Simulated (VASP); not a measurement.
# Transport in the constant relaxation-time approximation: compounds in the zincblende structure

PBE, Boltzmann transport, constant relaxation time, VASP 6.6.1. Variation: range of temperatures, another relaxation time. Cutoff, mesh and other numerical settings are chosen for each system.

| System | TRANSPORT_RELAXATION_TIME | Electron mobility at 300 K (cm²/(V s)) | Hole mobility at 300 K (cm²/(V s)) | Electrons less holes for that mobility (10^18 cm⁻³) | Holes less electrons for that mobility (10^18 cm⁻³) |
|---|---|---|---|---|---|
| BN | 2e-14 | 118 | 59 | 1.00 | 1.00 |
| AlN | 2e-14 | 103 | 26 | 10.00 | 10.00 |
| SiC | 5e-15 | 41 | 15 | 1.00 | 1.00 |
| InP | 1e-13 | 2886 | 416 | 1.00 | 1.00 |
| ZnS | 1e-13 | 1149 | 238 | 1.00 | 1.00 |
| CdS | 5e-15 | 60 | 11 | 10.00 | 10.00 |

Limits: Conductivity, mobility and heat conductivity scale with the typed relaxation time, here the same at all temperatures, so the change of scattering with temperature is missing; convergence in the dense mesh isn't shown: a finer one can change the values by tens of percent, and electrons in a sharp valley severalfold; spin-orbit coupling is left out, which matters most with heavy elements.

## Input for AlN

INCAR:
```
SYSTEM = AlN
PREC = Accurate
ENCUT = 520
EDIFF = 1E-8
LREAL = .FALSE.
LASPH = .TRUE.
LWAVE = .FALSE.
LCHARG = .FALSE.
ALGO = Normal
NELM = 100
ISMEAR = 0
SIGMA = 0.01
EFERMI = MIDGAP
GGA = PE
ELPH_MODE = TRANSPORT
ELPH_SCATTERING_APPROX = CRTA
TRANSPORT_RELAXATION_TIME = 2E-14
ELPH_ISMEAR = -24
ELPH_SELFEN_CARRIER_DEN = -1e21 -1e20 -1e19 1e19 1e20 1e21
TRANSPORT_NEDOS = 2001
ELPH_FERMI_NEDOS = 2001
KPAR = 4
ELPH_SELFEN_TEMPS_RANGE = 100 900 9
```

KPOINTS:
```
k-points
0
Gamma
  8 8 8
```

KPOINTS_ELPH:
```
Automatic mesh
0
Gamma
  63 63 63
  0 0 0
```

POSCAR:
```
AlN
1.0
    0.0000000000      2.1839935596      2.1839935596
    2.1839935596      0.0000000000      2.1839935596
    2.1839935596      2.1839935596      0.0000000000
Al N
1 1
Direct
    0.0000000000      0.0000000000      0.0000000000
    0.2500000000      0.2500000000      0.2500000000
```

Commands:
```
cat potpaw_PBE.64/Al/POTCAR potpaw_PBE.64/N/POTCAR > POTCAR
mpirun -np 4 vasp_std > vasp.out
```

Timing: 6 timed runs behind this (inputs of 2 atoms) needed 44 s to 2.7 min of wall time each (median 1.7 min), on 4 MPI ranks of various AMD EPYC and Intel Xeon processors. The hosts were shared with other jobs.
